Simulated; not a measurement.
# BaAs2Ru2 (I4/mmm): further runs, part 2 of 2

The steps go on from the part before.

### Step 3. Relaxation of cell and atoms, PBEsol

input.yaml reads:

```yaml
crystal:
  lattice:
    - [-2.0856048413, 2.0856048413, 6.2124597899]
    - [2.0856048413, -2.0856048413, 6.2124597899]
    - [2.0856048413, 2.0856048413, -6.2124597899]
  atoms:
    - { symbol: Ba, position: [0.0, 0.0, 0.0] }
    - { symbol: Ru, position: [0.25, 0.75, 0.5] }
    - { symbol: Ru, position: [0.75, 0.25, 0.5] }
    - { symbol: As, position: [0.34863274, 0.34863274, 0.0] }
    - { symbol: As, position: [0.65136726, 0.65136726, 0.0] }
hamiltonian:
  xc: pbesol
  pseudopotentials: { kind: paw }
kpoints:
  mp_grid: { grid: [9, 9, 9] }
scf:
  occupations: { method: fermi_dirac, width: 0.05 }
output:
  forces: true
  stress: true
relax:
  f_tol: 0.01
  max_steps: 40
  cell: { stress_tol: 0.05 }
```

Potentials or basis: built-in PAW.

Launch:

```bash
> dft run input.yaml --threads 2 --pin off --max-ram 5632MiB --backend cpu --events-out ev --progress --plain --runs-dir out
```

The log of the run:

```text
Warning: RAYON_NUM_THREADS=2 ignored (pool sized by the plan → 2); use --threads N
basis.fft_grid_basis auto: the FFT boxes are laid along the combinations [[1, 0, 1], [0, 1, 1], [0, 0, 1]] of the cell's own vectors, 4.171, 4.171 and 6.877 Å long. The dense box has 30×30×48 points. Along the cell's own vectors, as sized, it would have 48×48×48, 2.56 times as many. Of the 16 symmetry operations that the crystal satisfies within crystal.symmetry.tolerance (time reversal apart; of a slab, those that keep its plane) the dense box along the cell's own vectors carries 16, and the one as laid loses 12 of those. basis.fft_grid_basis: typed keeps the cell's own vectors: state it where this run's energies or levels are differenced outside the engine with another run's, or held beside a run that keeps those vectors.
Engine: dft, x86_64-unknown-linux-gnu
Pseudopotentials: kind: paw
Pseudopotential: Ba, paw, valence charge 10, recommended cutoff 420 eV (normal), Ba.paw
Pseudopotential: Ru, paw, valence charge 16, recommended cutoff 420 eV (normal), Ru.paw
Pseudopotential: As, paw, valence charge 15, recommended cutoff 420 eV (normal), As.paw
Functional definition: PBEsol
  exchange = pbesol_x
  correlation = pbesol_c
Crystal: 5 atoms, lattice volume = 108.091 Å³
Basis set: ecut = 420 eV, 2097 PW (Γ), FFT grids on a1+a3, a2+a3, a3, exchange–correlation on 60×60×96 points (8 copies of the dense FFT grid, shifted against one another)
Bands: 44, of which v1, the nominal top of the filled ones, is band 36 counted from 1 (35 counted from 0)
Symmetry: 16 space group operations
Space group: I4/mmm (ITA 139), of the structure as read, at distance tolerance 4.8e-5 Å
k-points: 75 of 729
Non-local potential: Ba, projectors of the file, l = 0: 3, l = 1: 2, l = 2: 2, l = 3: 2
Non-local potential: Ru, projectors of the file, l = 0: 3, l = 1: 2, l = 2: 2, l = 3: 1
Non-local potential: As, projectors of the file, l = 0: 2, l = 1: 2, l = 2: 3, l = 3: 1
PAW form: soft (Blöchl's): semilocal exchange-correlation on the pseudo side does not see the compensation charge
PAW frozen core: Ba, regenerated for the run's functional, and the local potential with it (the file was generated under x = pbe(κ = 0.804, μ = 0.2195149727645171), c = pbe(β = 0.06672455060314922))
PAW frozen core: Ru, regenerated for the run's functional, and the local potential with it (the file was generated under x = pbe(κ = 0.804, μ = 0.2195149727645171), c = pbe(β = 0.06672455060314922))
PAW frozen core: As, regenerated for the run's functional, and the local potential with it (the file was generated under x = pbe(κ = 0.804, μ = 0.2195149727645171), c = pbe(β = 0.06672455060314922))
PAW one-centre angular grid: Ba, 194 points (default); XC on 64 Gauss nodes
PAW one-centre angular grid: Ru, 590 points (default); XC on 64 Gauss nodes
PAW one-centre angular grid: As, 590 points (default); XC on 64 Gauss nodes
Initial density: superposition of atomic densities (neutral atoms: chi_scale 0, normalization atom), corrected by the library's trained network
Initial wavefunctions: pseudopotential atomic-orbital guess
Functional: x = pbesol(κ = 0.804, μ = 0.12345679012345678), c = pbesol(β = 0.046)
SCF iter   1: F=—  HF=-27125.116957 eV  |F-HF|=—  |Δ(HF+E_count)|=         —  Δρ=4.89e-3  dr2=3.09e-2  ethr=1.77e-3  ⟨swp⟩=7.9  Hψ=13749  notcnv=0  defer=14
[... 79 lines left out ...]
SCF converged after 6 iterations
Free energy (F): -27125.155909 eV
Harris-Foulkes:  -27125.155909 eV  (|F-HF|=0.00e0)
Internal energy: -27125.142304 eV  (E = F + TS)
E sigma→0 (E₀):  -27125.149107 eV
Entropy (-TS):   -0.013605 eV (-2.721 meV/atom)
Fermi energy:    14.262929 eV
--- Per-component energies (eV) ---
  E_band       = -731.074667
  E_kinetic    = 1414.348980
  E_local      = -8898.246630  (includes V_loc(G=0)·N_el)
  E_nonlocal   = -581.397557
  E_hartree    = 4068.566522
  E_xc         = -706.051488
  E_vxc        = -775.411133  (∫ρ·V_xc dr)
  E_paw        = -15530.569468  (= ΣΔE_a)
  E_vpaw       = -27.501000  (= ΣTr[D̂ρ^β])
  E_aug_tail   = -0.000386  (compensation charges beyond the density's cutoff)
  E_ewald      = -6894.383160
  E_core_change = 2.590882  (= ΣΔE_core)
  E_smearing   = -0.013605  (= −TS)
  E_closure    = 0.000000  (closes the sum)
  Σ components = -27125.155909   (vs F -27125.155909, Δ=0.00e0)
--- Forces (eV/Å), atoms counted from 1 ---
  atom   1  Ba     0.00000000    -0.00000000    -0.00000000
  atom   2  Ru     0.00000000    -0.00000000    -0.00000000
  atom   3  Ru     0.00000000     0.00000000     0.00000000
  atom   4  As     0.00000000     0.00000000    -0.00026376
  atom   5  As    -0.00000000    -0.00000000     0.00026376
  max |Σ_I F_I| component: 1.73e-18 eV/Å
--- Stress (GPa, compression-positive) ---
        0.003454       0.000000       0.000000
        0.000000       0.003454      -0.000000
        0.000000      -0.000000       0.002603
  P = ⅓ Tr σ = 0.0032 GPa (0.032 kbar)
--- Relaxed structure (5 steps of the walk, 5 accepted, 1 SCFs on fresh bases) ---
  F+E_penalty+E_count = -27125.15590902 eV   max|allowed force component| = 2.638e-4 eV/Å   (the final SCF, on the basis selected at the relaxed cell)
  cell:  # Å, volume = 103.4582 Å³
    - [-2.0711109399764482, 2.0711109399764482, 6.029733917678788]
    - [2.0711109399764482, -2.0711109399764482, 6.029733917678788]
    - [2.0711109399764482, 2.0711109399764482, -6.029733917678788]
  atoms:
    - { symbol: Ba, position: [2.7945110107833136e-19, 2.794511010783331e-19, 1.6907284927809776e-33] }
    - { symbol: Ru, position: [0.2500000000000001, 0.75, 0.49999999999999994] }
    - { symbol: Ru, position: [0.75, 0.2500000000000001, 0.49999999999999994] }
    - { symbol: As, position: [0.3520154087998069, 0.3520154087998069, -1.00645237075669e-33] }
    - { symbol: As, position: [0.6479845912001934, 0.6479845912001934, -1.9677966042442116e-33] }
```

Wall time 17 s (2 threads of AMD EPYC 9R45 (Zen 5), shared host); peak memory 0.66 GiB.

What came out:

| Item | Value |
| --- | --- |
| Free energy | -27125.1559 eV |
| Relaxed volume | 20.69 Å³/atom |
| Relaxed cell | a = 6.703 Å, b = 6.703 Å, c = 6.703 Å, α = 144.01°, β = 144.01°, γ = 51.82° |
| Space group after relaxing (to 0.05 Å) | I4/mmm (No. 139) |
| Energy gained by relaxing | 9.6 meV/atom |
| Ionic steps | 6 |
| Pressure after relaxing | 0.0 GPa |

Step by step:
| step | energy change (eV) | largest force (eV/Å) | volume (Å³) |
| --- | --- | --- | --- |
| 1 | 0.0000 | 0.0600 | 108.09 |
| 2 | -0.0323 | 0.1829 | 101.55 |
| 3 | -0.0477 | 0.0348 | 103.78 |
| 4 | -0.0484 | 0.0136 | 103.59 |
| 5 | -0.0486 | 0.0004 | 103.46 |
| 6 | -0.0479 | 0.0003 | 103.46 |

Final structure:
```
Ba Ru As
1.0
    -2.07111    2.07111    6.02973
     2.07111   -2.07111    6.02973
     2.07111    2.07111   -6.02973
Ba Ru As
1 2 2
Direct
  0.00000 0.00000 0.00000
  0.25000 0.75000 0.50000
  0.75000 0.25000 0.50000
  0.35202 0.35202 0.00000
  0.64798 0.64798 0.00000
```

Caveat: the plane-wave basis is chosen anew once the cell has moved, so the energies of steps on either side of that aren't comparable; the PAW data sets come from PBE, with cores solved anew for the run's functional, which leaves a small shift of forces and pressure.

### Step 4. Relaxation of cell and atoms, RPBE

input.yaml, as its differences from that of step 3:

```diff
@@ -12,3 +12,3 @@
 hamiltonian:
-  xc: pbesol
+  xc: rpbe
   pseudopotentials: { kind: paw }
@@ -21,2 +21,6 @@
   stress: true
+  write_density: true
+  write_potential: true
+  elf: true
+  volumetric_format: npy
 relax:
```

Launch:

```bash
> dft run input.yaml --threads 2 --pin off --max-ram 5632MiB --backend cpu --events-out ev --progress --plain --runs-dir out
```

Run time: 16 s. Hardware: 2 threads of AMD EPYC 9R45 (Zen 5), shared host; peak memory 0.74 GiB.

It converged, with:

```yaml
Free_energy: -27458.5228 eV
Relaxed_volume: 22.31 Å³/atom
Relaxed_cell: a = 6.936 Å, b = 6.936 Å, c = 6.936 Å, α = 144.57°, β = 144.57°, γ = 50.98°
Space_group_after_relaxing_to_0.05_Å: I4/mmm (No. 139)
Energy_gained_by_relaxing: 9.5 meV/atom
Ionic_steps: 5
Pressure_after_relaxing: 0.0 GPa
Band_gap_on_the_k_mesh: none (metal or under the smearing width)
```

Step by step:
```csv
step,energy change (eV),largest force (eV/Å),volume (Å³)
1,0.0000,0.5187,108.09
2,-0.0440,0.0235,112.59
3,-0.0470,0.0143,111.55
4,-0.0470,0.0006,111.57
5,-0.0477,0.0004,111.57
```

Final structure:
```
Ba Ru As
1.0
    -2.11063    2.11063    6.26119
     2.11063   -2.11063    6.26119
     2.11063    2.11063   -6.26119
Ba Ru As
1 2 2
Direct
  0.00000 0.00000 0.00000
  0.25000 0.75000 0.50000
  0.75000 0.25000 0.50000
  0.34938 0.34938 0.00000
  0.65062 0.65062 0.00000
```

Levels at points of the mesh, in eV from the Fermi level:
| k point | band 34 | band 35 | band 36 | band 37 | band 38 | band 39 |
| --- | --- | --- | --- | --- | --- | --- |
| (0.00, 0.00, 0.00) | -0.22 | -0.06 | -0.06 | 0.56 | 1.10 | 2.17 |

Caveat: the plane-wave basis is chosen anew once the cell has moved, so the energies of steps on either side of that aren't comparable; the PAW data sets come from PBE, with cores solved anew for the run's functional, which leaves a small shift of forces and pressure.

### Step 5. Overview

| level | pressure (GPa) | relaxed volume (Å³/atom) |
| --- | --- | --- |
| LDA | 0.0 | 20.19 |
| PBEsol | 0.0 | 20.69 |
| RPBE | 0.0 | 22.31 |

Alike in all rows: task relaxation of cell and atoms; potentials or basis built-in PAW; no spin polarisation; cell relaxed; k mesh 9 × 9 × 9; cutoff (eV) 420; smearing fermi-dirac 0.05 eV.

Caveats: the plane-wave basis is chosen anew once the cell has moved, so the energies of steps on either side of that aren't comparable; the PAW data sets come from PBE, with cores solved anew for the run's functional, which leaves a small shift of forces and pressure.

Absolute energies hang on the potentials; compare differences alone.
